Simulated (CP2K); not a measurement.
# MgSe (F-43m) in CP2K: further runs, part 3 of 3

CP2K 2026.2.

## (4) Band structure, r2SCAN

Contents of mgse_bands.inp:

```
&GLOBAL
  PROJECT mgse_bands
  RUN_TYPE ENERGY_FORCE
  PRINT_LEVEL LOW
&END GLOBAL
&FORCE_EVAL
  METHOD QS
  STRESS_TENSOR ANALYTICAL
  &DFT
    BASIS_SET_FILE_NAME BASIS_MOLOPT_UZH
    POTENTIAL_FILE_NAME POTENTIAL_UZH
    &MGRID
      CUTOFF 1400
      REL_CUTOFF 60
      NGRIDS 4
    &END MGRID
    &QS
      METHOD GPW
      EPS_DEFAULT 1.0E-10
    &END QS
    &KPOINTS
      SCHEME MONKHORST-PACK 8 8 8
      GAMMA_CENTERED T
      SYMMETRY T
      SYMMETRY_BACKEND SPGLIB
    &END KPOINTS
    &SCF
      SCF_GUESS ATOMIC
      EPS_SCF 1.0E-6
      MAX_SCF 100
      ADDED_MOS 10
      CHOLESKY OFF
      EPS_EIGVAL 1.0E-7
      &DIAGONALIZATION ON
        ALGORITHM STANDARD
      &END DIAGONALIZATION
      &MIXING ON
        METHOD BROYDEN_MIXING
        ALPHA 0.4
        BETA 1.5
        NBUFFER 8
      &END MIXING
      &SMEAR ON
        METHOD FERMI_DIRAC
        ELECTRONIC_TEMPERATURE [K] 300.557
      &END SMEAR
    &END SCF
    &XC
      &XC_FUNCTIONAL
        &MGGA_X_R2SCAN
        &END MGGA_X_R2SCAN
        &MGGA_C_R2SCAN
        &END MGGA_C_R2SCAN
      &END XC_FUNCTIONAL
    &END XC
    &PRINT
      &KPOINTS ON
      &END KPOINTS
      &MULLIKEN ON
      &END MULLIKEN
      &MO ON
        ENERGIES T
        OCCUPATION_NUMBERS T
        &EACH
          QS_SCF 0
        &END EACH
        ADD_LAST NUMERIC
      &END MO
      &BAND_STRUCTURE
        FILE_NAME bands.bs
        ADDED_MOS 4
        &KPOINT_SET
          UNITS B_VECTOR
          NPOINTS 10
          SPECIAL_POINT GAMMA 0.00000000 0.00000000 0.00000000
          SPECIAL_POINT X 0.50000000 0.00000000 0.50000000
          SPECIAL_POINT W 0.50000000 0.25000000 0.75000000
          SPECIAL_POINT K 0.37500000 0.37500000 0.75000000
          SPECIAL_POINT GAMMA 0.00000000 0.00000000 0.00000000
          SPECIAL_POINT L 0.50000000 0.50000000 0.50000000
          SPECIAL_POINT U 0.62500000 0.25000000 0.62500000
          SPECIAL_POINT W 0.50000000 0.25000000 0.75000000
          SPECIAL_POINT L 0.50000000 0.50000000 0.50000000
          SPECIAL_POINT K 0.37500000 0.37500000 0.75000000
        &END KPOINT_SET
        &KPOINT_SET
          UNITS B_VECTOR
          NPOINTS 10
          SPECIAL_POINT U 0.62500000 0.25000000 0.62500000
          SPECIAL_POINT X 0.50000000 0.00000000 0.50000000
        &END KPOINT_SET
      &END BAND_STRUCTURE
    &END PRINT
  &END DFT
  &SUBSYS
    &CELL
      A 4.1986978108 0.0000000000 0.0000000000
      B 2.0993489054 3.6361789670 0.0000000000
      C 2.0993489054 1.2120596557 3.4282224069
      PERIODIC XYZ
    &END CELL
    &COORD
      SCALED
      Se  0.7500000000 0.7500000000 0.7500000000
      Mg  0.0000000000 0.0000000000 0.0000000000
    &END COORD
    &KIND Se
      BASIS_SET TZVP-MOLOPT-SCAN-GTH-q6
      POTENTIAL GTH-SCAN-q6
    &END KIND
    &KIND Mg
      BASIS_SET TZVP-MOLOPT-SCAN-GTH-q10
      POTENTIAL GTH-SCAN-q10
    &END KIND
    &PRINT
      &ATOMIC_COORDINATES ON
      &END ATOMIC_COORDINATES
      &CELL ON
      &END CELL
    &END PRINT
  &END SUBSYS
  &PRINT
    &FORCES ON
    &END FORCES
    &STRESS_TENSOR ON
    &END STRESS_TENSOR
  &END PRINT
&END FORCE_EVAL
```

Potentials or basis: POTENTIAL_UZH Se GTH-SCAN-q6, Mg GTH-SCAN-q10; TZVP-MOLOPT-SCAN-GTH basis.

Started as:

```bash
$ OMP_NUM_THREADS=1 cp2k.psmp -i mgse_bands.inp -o mgse_bands.out
```

mgse_bands.out:

```text

 CP2K| version string:                                       CP2K version 2026.2
 CP2K| Input file name                                            mgse_bands.inp

 GLOBAL| Force Environment number                                              1
 GLOBAL| Basis set file name                                    BASIS_MOLOPT_UZH
 GLOBAL| Potential file name                                       POTENTIAL_UZH
 GLOBAL| MM Potential file name                                     MM_POTENTIAL
 GLOBAL| Coordinate file name                                      __STD_INPUT__
 GLOBAL| Method name                                                        CP2K
 GLOBAL| Project name                                                 mgse_bands
 GLOBAL| Run type                                                   ENERGY_FORCE
 GLOBAL| FFT library                                                       FFTW3
[... 8 lines left out ...]
 GLOBAL| CPU model name                          AMD EPYC 7R43 64-Core Processor

 CELL| Volume [angstrom^3]:                                            52.339414
 CELL| Vector a [angstrom]:       4.199     0.000     0.000   |a| =     4.198698
 CELL| Vector b [angstrom]:       2.099     3.636     0.000   |b| =     4.198698
 CELL| Vector c [angstrom]:       2.099     1.212     3.428   |c| =     4.198698
 CELL| Angle (b,c), alpha [degree]:                                    60.000000
 CELL| Angle (a,c), beta  [degree]:                                    60.000000
 CELL| Angle (a,b), gamma [degree]:                                    60.000000
 CELL| Numerically orthorhombic:                                              NO
 CELL| Periodicity                                                           XYZ

 CELL_REF| Volume [angstrom^3]:                                        52.339414
 CELL_REF| Vector a [angstrom     4.199     0.000     0.000   |a| =     4.198698
 CELL_REF| Vector b [angstrom     2.099     3.636     0.000   |b| =     4.198698
 CELL_REF| Vector c [angstrom     2.099     1.212     3.428   |c| =     4.198698
 CELL_REF| Angle (b,c), alpha [degree]:                                60.000000
 CELL_REF| Angle (a,c), beta  [degree]:                                60.000000
 CELL_REF| Angle (a,b), gamma [degree]:                                60.000000
 CELL_REF| Numerically orthorhombic:                                          NO
 CELL_REF| Periodicity                                                       XYZ
[... 10 lines left out ...]

  Total number of            - Atomic kinds:                                   2
                             - Atoms:                                          2
                             - Shell sets:                                     2
                             - Shells:                                        13
                             - Primitive Cartesian functions:                 11
[... 474 lines left out ...]
 MO|     17               0.871740              23.721264               0.000000
 MO|     18               0.910810              24.784407               0.000000
 MO| Sum:                                                              16.000000
 MO| E(Fermi):            0.167747 a.u.          4.564640 eV
 MO| Band gap:            0.255740 a.u.          6.959051 eV

 [... the levels of further k-points ...]

 !-----------------------------------------------------------------------------!
                     Mulliken Population Analysis

 #  Atom  Element  Kind  Atomic population                           Net charge
       1     Se       1          7.027468                             -1.027468
       2     Mg       2          8.972532                              1.027468
 # Total charge                             16.000000                 -0.000000

 !-----------------------------------------------------------------------------!

 KPOINTS| Band Structure Calculation
 KPOINTS| Number of k-point sets                                               2
 KPOINTS| Number of added MOs/bands                                            4
 KPOINTS| Number of k-points in set    1                                      91
 KPOINTS| In units of b-vector [2pi/Bohr]
 KPOINTS| Special point     1       GAMMA     0.000000     0.000000     0.000000
 KPOINTS| Special point     2           X     0.500000     0.000000     0.500000
 KPOINTS| Special point     3           W     0.500000     0.250000     0.750000
 KPOINTS| Special point     4           K     0.375000     0.375000     0.750000
 KPOINTS| Special point     5       GAMMA     0.000000     0.000000     0.000000
 KPOINTS| Special point     6           L     0.500000     0.500000     0.500000
 KPOINTS| Special point     7           U     0.625000     0.250000     0.625000
 KPOINTS| Special point     8           W     0.500000     0.250000     0.750000
 KPOINTS| Special point     9           L     0.500000     0.500000     0.500000
 KPOINTS| Special point    10           K     0.375000     0.375000     0.750000
 KPOINTS| Number of k-points in set    2                                      11
 KPOINTS| In units of b-vector [2pi/Bohr]
 KPOINTS| Special point     1           U     0.625000     0.250000     0.625000
 KPOINTS| Special point     2           X     0.500000     0.000000     0.500000

 ENERGY| Total FORCE_EVAL ( QS ) energy [hartree]            -72.914373393788537

 FORCES| Atomic forces [hartree/bohr]
 FORCES|   Atom     x               y               z               |f|
 FORCES|      1 -1.53605750E-05 -9.01355901E-06 -6.28721000E-06   1.88870463E-05
 FORCES|      2  8.42461920E-05  5.01841883E-05  3.36124187E-05   1.03661315E-04
 FORCES| Sum     6.88856170E-05  4.11706293E-05  2.73252087E-05
 FORCES| Total atomic force                                       8.47756803E-05

 STRESS| Analytical stress tensor [bar]
 STRESS|                        x                   y                   z
 STRESS|      x        8.97316614179E+03   2.03250374424E+02   1.43682756996E+02
 STRESS|      y        2.03250374424E+02   8.73937834899E+03   8.31305525467E+01
 STRESS|      z        1.43682756996E+02   8.31305525467E+01   8.67961351357E+03
 STRESS| 1/3 Trace                                             8.79738600145E+03
 STRESS| Determinant                                           6.80058232315E+11

 STRESS| Eigenvectors and eigenvalues of the analytical stress tensor [bar]
 STRESS|                        1                   2                   3
 STRESS| Eigenvalues   8.62095754368E+03   8.62180515876E+03   9.14939530191E+03
 STRESS|      x          -0.281122561686     -0.504846285967      0.816149700029
 STRESS|      y          -0.179316049409      0.863101740161      0.472124073263
 STRESS|      z           0.942770311229      0.013624011026      0.333164413748
```

It took 2.3 min on 1 thread of AMD EPYC 7R43 (Zen 3), shared host; peak memory 0.78 GiB.

Results:

```
Free energy             : -1984.1010 eV
Pressure                : 0.9 GPa
Band gap on the k mesh  : 3.17 eV, direct
Band gap along the path : 3.17 eV, direct
Mulliken charges        : Se -1.03; Mg +1.03 e
```

Levels at the corners of the path, in eV from the valence-band top:
| point | band 5 | band 6 | band 7 | band 8 | band 9 | band 10 | band 11 | band 12 |
| --- | --- | --- | --- | --- | --- | --- | --- | --- |
| Γ | -12.08 | 0.00 | 0.00 | 0.00 | 3.17 | 7.86 | 7.86 | 7.86 |
| X | -11.26 | -3.01 | -1.20 | -1.20 | 4.52 | 5.98 | 12.67 | 13.03 |
| W | -11.26 | -2.55 | -1.95 | -1.50 | 7.30 | 8.03 | 8.93 | 10.08 |
| K | -11.28 | -2.71 | -2.03 | -0.95 | 5.61 | 7.74 | 11.28 | 11.35 |
| Γ | -12.08 | 0.00 | 0.00 | 0.00 | 3.17 | 7.86 | 7.86 | 7.86 |
| L | -11.47 | -3.33 | -0.40 | -0.40 | 4.96 | 8.37 | 8.37 | 10.08 |
| U | -11.28 | -2.71 | -2.03 | -0.95 | 5.61 | 7.74 | 11.28 | 11.35 |
| W | -11.26 | -2.55 | -1.95 | -1.50 | 7.30 | 8.03 | 8.93 | 10.08 |
| L | -11.47 | -3.33 | -0.40 | -0.40 | 4.96 | 8.37 | 8.37 | 10.08 |
| K | -11.28 | -2.71 | -2.03 | -0.95 | 5.61 | 7.74 | 11.28 | 11.35 |
| U | -11.28 | -2.71 | -2.03 | -0.95 | 5.61 | 7.74 | 11.28 | 11.35 |
| X | -11.26 | -3.01 | -1.20 | -1.20 | 4.52 | 5.98 | 12.67 | 13.03 |

Caveat: Mulliken charges move with the basis; the basis of atomic orbitals isn't converged, which shifts pressures, moduli and gaps.

## (5) Band structure, TB-mBJ

Changes to mgse_bands.inp since step 4:

```diff
@@ -2,3 +2,3 @@
   PROJECT mgse_bands
-  RUN_TYPE ENERGY_FORCE
+  RUN_TYPE ENERGY
   PRINT_LEVEL LOW
@@ -7,3 +7,2 @@
   METHOD QS
-  STRESS_TENSOR ANALYTICAL
   &DFT
@@ -14,3 +13,3 @@
       REL_CUTOFF 60
-      NGRIDS 4
+      NGRIDS 5
     &END MGRID
@@ -44,3 +43,3 @@
         METHOD FERMI_DIRAC
-        ELECTRONIC_TEMPERATURE [K] 300.557
+        ELECTRONIC_TEMPERATURE [K] 1160.452
       &END SMEAR
@@ -49,6 +48,6 @@
       &XC_FUNCTIONAL
-        &MGGA_X_R2SCAN
-        &END MGGA_X_R2SCAN
-        &MGGA_C_R2SCAN
-        &END MGGA_C_R2SCAN
+        &MGGA_X_TB09
+        &END MGGA_X_TB09
+        &LDA_C_PW
+        &END LDA_C_PW
       &END XC_FUNCTIONAL
@@ -73,3 +72,3 @@
           UNITS B_VECTOR
-          NPOINTS 10
+          NPOINTS 8
           SPECIAL_POINT GAMMA 0.00000000 0.00000000 0.00000000
@@ -87,3 +86,3 @@
           UNITS B_VECTOR
-          NPOINTS 10
+          NPOINTS 8
           SPECIAL_POINT U 0.62500000 0.25000000 0.62500000
@@ -107,8 +106,8 @@
     &KIND Se
-      BASIS_SET TZVP-MOLOPT-SCAN-GTH-q6
-      POTENTIAL GTH-SCAN-q6
+      BASIS_SET TZVP-MOLOPT-PBE-GTH-q6
+      POTENTIAL GTH-PBE-q6
     &END KIND
     &KIND Mg
-      BASIS_SET TZVP-MOLOPT-SCAN-GTH-q10
-      POTENTIAL GTH-SCAN-q10
+      BASIS_SET TZVP-MOLOPT-PBE-GTH-q10
+      POTENTIAL GTH-PBE-q10
     &END KIND
@@ -124,4 +123,2 @@
     &END FORCES
-    &STRESS_TENSOR ON
-    &END STRESS_TENSOR
   &END PRINT
```

Potentials or basis: POTENTIAL_UZH Se GTH-PBE-q6, Mg GTH-PBE-q10; TZVP-MOLOPT-PBE-GTH basis.

Started as:

```bash
$ OMP_NUM_THREADS=1 cp2k.psmp -i mgse_bands.inp -o mgse_bands.out
```

Run time: 2.5 min. Hardware: 1 thread of AMD EPYC 7R43 (Zen 3), shared host; peak memory 0.78 GiB.

The run converged. Its results:

| Item | Value |
| --- | --- |
| Band gap on the k mesh | 3.01 eV, direct |
| Band gap along the path | 3.01 eV, direct |
| Mulliken charges | Se -1.05; Mg +1.05 e |

Levels at the corners of the path, in eV from the valence-band top:
| point | band 4 | band 5 | band 6 | band 7 | band 8 | band 9 | band 10 | band 11 | band 12 | band 13 |
| --- | --- | --- | --- | --- | --- | --- | --- | --- | --- | --- |
| Γ | -41.78 | -11.54 | 0.00 | 0.00 | 0.00 | 3.01 | 7.45 | 7.45 | 7.45 | 14.66 |
| X | -41.78 | -10.72 | -2.99 | -1.16 | -1.16 | 4.37 | 5.42 | 11.95 | 12.54 | 12.54 |
| W | -41.78 | -10.72 | -2.57 | -1.87 | -1.42 | 7.03 | 7.47 | 8.53 | 9.21 | 12.85 |
| K | -41.78 | -10.74 | -2.71 | -1.94 | -0.92 | 5.31 | 7.25 | 10.47 | 10.80 | 11.10 |
| Γ | -41.78 | -11.54 | 0.00 | 0.00 | 0.00 | 3.01 | 7.45 | 7.45 | 7.45 | 14.66 |
| L | -41.78 | -10.93 | -3.25 | -0.38 | -0.38 | 4.55 | 7.93 | 7.93 | 9.78 | 15.45 |
| U | -41.78 | -10.74 | -2.71 | -1.94 | -0.92 | 5.31 | 7.25 | 10.47 | 10.80 | 11.10 |
| W | -41.78 | -10.72 | -2.57 | -1.87 | -1.42 | 7.03 | 7.47 | 8.53 | 9.21 | 12.85 |
| L | -41.78 | -10.93 | -3.25 | -0.38 | -0.38 | 4.55 | 7.93 | 7.93 | 9.78 | 15.45 |
| K | -41.78 | -10.74 | -2.71 | -1.94 | -0.92 | 5.31 | 7.25 | 10.47 | 10.80 | 11.10 |
| U | -41.78 | -10.74 | -2.71 | -1.94 | -0.92 | 5.31 | 7.25 | 10.47 | 10.80 | 11.10 |
| X | -41.78 | -10.72 | -2.99 | -1.16 | -1.16 | 4.37 | 5.42 | 11.95 | 12.54 | 12.54 |

Caveat: Mulliken charges move with the basis; this is a model potential without an energy functional, so only levels have meaning; the potentials were made for another functional, which shifts forces and pressure; the basis of atomic orbitals isn't converged, which shifts pressures, moduli and gaps.

## (6) Summary

```csv
level,potentials or basis,smearing,NGRIDS,points a segment of the path (NPOINTS),bands added on the path,gap on the mesh (eV),pressure (GPa)
LDA,"GTH_POTENTIALS Se GTH-PADE-q6, Mg GTH-PADE-q10; TZVP-MOLOPT-PBE-GTH basis",fermi-dirac 0.05 eV,5,6,2,2.24,-0.5
PBEsol,"POTENTIAL_UZH Se GTH-PBE-q6, Mg GTH-PBE-q10; TZVP-MOLOPT-PBE-GTH basis",fermi-dirac 0.0259 eV,4,6,4,2.33,1.6
r2SCAN,"POTENTIAL_UZH Se GTH-SCAN-q6, Mg GTH-SCAN-q10; TZVP-MOLOPT-SCAN-GTH basis",fermi-dirac 0.0259 eV,4,10,4,3.17,0.9
TB-mBJ,"POTENTIAL_UZH Se GTH-PBE-q6, Mg GTH-PBE-q10; TZVP-MOLOPT-PBE-GTH basis",fermi-dirac 0.1 eV,5,8,4,3.01,-
```

Alike in all rows: task band structure; no spin polarisation; cell as given; k mesh 8 × 8 × 8.

Caveats: the basis of atomic orbitals isn't converged, which shifts pressures, moduli and gaps; the potentials were made for another functional, which shifts forces and pressure (some runs); this is a model potential without an energy functional, so only levels have meaning (some runs).

Total energies depend on the potentials used, so only differences within one code and one set of settings carry meaning.
